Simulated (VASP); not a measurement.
Crystal: PrS.

```
Pr S
1.0
     0.00000    2.86350    2.86350
     2.86350    0.00000    2.86350
     2.86350    2.86350    0.00000
Pr S
1 1
Direct
  0.00000 0.00000 0.00000
  0.50000 0.50000 0.50000
```


Base run:

| Property | Result |
| --- | --- |
| Program | VASP 6.6.1 |
| Functional | PBE |
| Potentials or basis | VASP PAW PBE potentials, release 64 (Pr, S) |
| Cutoff | 520 eV |
| k mesh | 7 × 7 × 7 |
| Occupations | fermi-dirac, width 0.02 eV |
| Spin | collinear spin, typed start |
| Starting moments | [0.2, 0.0] μB |
| Hubbard terms | Pr f U = 6.1 eV |

Its results: band gap on the k mesh none (metal or under the smearing width); pressure -3.5 GPa; net moment 0.00 μB per cell.

The run is repeated on the same cell with these changes: further incar settings from ALGO = Normal; EDIFF = 1e-06; NBANDS = 20 to ALGO = Normal; EDIFF = 1e-07; NBANDS = 20; moments at the start from [0.2, 0.0] to [2.0, 0.0]. What comes out?

Band gap on the k mesh none (metal or under the smearing width); pressure 0.2 GPa; net moment -0.15 μB per cell; site moments Pr -0.03; S +0.03 μB.

Caveats: the magnetic or orbital state may not be the lowest; spin-orbit coupling is left out, which moves the levels of the heavy elements.

Cost: of two timed runs behind this (PBE+U single point; inputs of 2 atoms), the shorter took 2.9 min of wall time and the longer 4.1 min, on one MPI rank of AMD EPYC 7R43 (Zen 3). Launch command: `mpirun -np 1 vasp_std > vasp.out`. The hosts were shared with other jobs.
